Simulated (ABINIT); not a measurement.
Runs of ABINIT 10.8.3 (patched build) on MnNi3. It takes space group Pm-3m (No. 221, cubic). The conventional cell has a = 3.593 Å, b = 3.593 Å, c = 3.593 Å, α = 90.00°, β = 90.00°, γ = 90.00°. Ni (site symmetry 4/mmm) has 8 Ni at 2.54 Å and 4 Mn at 2.54 Å as nearest neighbours. Mn (site symmetry m-3m) is surrounded by 12 Ni at 2.54 Å. 

```csv
task,level,potentials or basis,k mesh,cutoff (eV),smearing,bands in the sums,broadening (eV),scissor shift (eV),tensor components,stop of the response cycle (tolvrs),gap on the mesh (eV),pressure (GPa),moment (μB)
optical spectrum,LDA,PseudoDojo NC SR LDA v0.4.1 standard,"10 × 10 × 10, shifted",1252,fermi-dirac 0.136 eV,46,0.2,0,[11],-,-,(c),4.37
single point,LDA,PseudoDojo NC SR LDA v0.4.1 standard,5 × 5 × 5,1252,fermi-dirac 0.05 eV,-,-,-,-,-,none,-20.7,(a)
single point,PBEsol,PseudoDojo NC SR PBEsol v0.4.1 standard,5 × 5 × 5,1225,fermi-dirac 0.05 eV,-,-,-,-,-,none,-13.0,(b)
phonons,PBEsol,PseudoDojo NC SR PBEsol v0.4.1 standard,6 × 6 × 6,1225,fermi-dirac 0.1 eV,-,-,-,-,1e-09,none,-13.6,4.76
```

Alike in all rows: spin collinear, ferromagnetic start; cell as given.

**Question.** Fill in the values left out.

**Answer.** (a) 4.67; (b) 5.11; (c) -20.8.

Caveats: small starting moments can end in a higher magnetic state in this program; so large a pressure means that the cell lies far from this level's equilibrium, or that cutoff or potentials fall short (some runs); the intraband (Drude) term is left out (some runs); spectra need much finer meshes, so this one isn't converged (some runs); independent-particle spectra lack excitons (some runs); the mesh is coarse for a metal's response (some runs); the cell is more than 3 GPa from zero pressure, which shifts response properties (some runs).

A gap of «none» marks a metal or a gap under the smearing width.

Timing: 4 timed runs behind this took 39 s to 14 min of wall time each, on 4 MPI ranks of AMD EPYC 9R45 (Zen 5) or Arm Neoverse V1. For example: PBEsol single point (4 atoms), 39 s; LDA single point (4 atoms), 69 s; PBEsol phonon run, 14 min. This isn't a like-for-like benchmark. The hosts were shared with other jobs.
